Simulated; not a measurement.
The cell is a 15-atom cell of Ba3Nb2ZnO9 (P-3m1) from a materials database; cell and atoms were relaxed with r2SCAN. Space group P-3m1 (No. 164), trigonal; conventional cell a = 5.788 Å, c = 7.110 Å, 13.75 Å³ an atom. Around Ba lie 12 O at 2.90–2.91 Å; around Ba lie 12 O at 2.88–2.89 Å; around Nb lie 6 O at 1.92–2.09 Å; around Zn lie 6 O at 2.13 Å; around O lie 1 Nb at 1.92 Å and 1 Zn at 2.13 Å and 4 Ba at 2.88–2.91 Å; around O lie 2 Nb at 2.09 Å and 4 Ba at 2.89–2.91 Å.

```
CELL_PARAMETERS angstrom
5.78837 0.00000 0.00000
-2.89419 5.01288 0.00000
0.00000 0.00000 7.11035
ATOMIC_POSITIONS crystal
Ba 0.66667 0.33333 0.33511
Ba 0.33333 0.66667 0.66489
Ba 0.00000 0.00000 0.00000
Nb 0.33333 0.66667 0.17736
Nb 0.66667 0.33333 0.82264
Zn 0.00000 0.00000 0.50000
O 0.82777 0.17223 0.67577
O 0.82777 0.65555 0.67577
O 0.34445 0.17223 0.67577
O 0.65555 0.82777 0.32423
O 0.17223 0.34445 0.32423
O 0.17223 0.82777 0.32423
O 0.50000 0.00000 0.00000
O 0.00000 0.50000 0.00000
O 0.50000 0.50000 0.00000
```

The questions ask for values computed with a plane-wave code on this geometry. (Simulation; no magnetic order is allowed.)

Q: What gap does r2SCAN give, and where are the band edges?

A: The r2SCAN gap is indirect, 3.36 eV (A to Γ), below the direct gap of 3.58 eV at Γ–A (0.30 of the way from Γ).

Q: How does the gap change from r2SCAN to PBE (6×6×4)?

A: The PBE gap is indirect, 2.96 eV (A to Γ), below the direct gap of 3.17 eV at Γ–A (0.30 of the way from Γ). The gap differs by -0.40 eV from r2SCAN's.

Q: Estimate the gap with PBE+SOC on 6×6×4.

A: The PBE+SOC gap is indirect, 2.94 eV (A to Γ), below the direct gap of 3.16 eV at Γ–A (0.30 of the way from Γ). Spin-orbit coupling itself accounts for -0.025 eV. The gap differs by -0.43 eV from r2SCAN's.

Q: What does PBE0 give for the gap (6×6×2 mesh)?

A: PBE0 gives an indirect gap of 5.11 eV, from A to Γ; the least direct gap is 5.33 eV at Γ–A (0.30 of the way from Γ). The gap differs by +1.75 eV from r2SCAN's.

Only the levels marked +SOC include spin-orbit coupling.

The meshes of the hybrids are coarse, so their gaps aren't converged to the digits shown.

Cost: 6 timed runs behind this (inputs of 15 atoms) took 8.2 s to 4 min of wall time each (median 27 s), on one NVIDIA H100 GPU, with 2 threads of AMD EPYC 7R13 (Zen 3). For example: r2SCAN single point, 8.2 s; PBE band structure, 9.3 s; r2SCAN relaxation, 21 s; PBE relaxation, 34 s; PBE0 single point, 4 min. The times give a sense of scale, and aren't a controlled comparison. The hosts were shared, so the times are rough. The program was a development build.
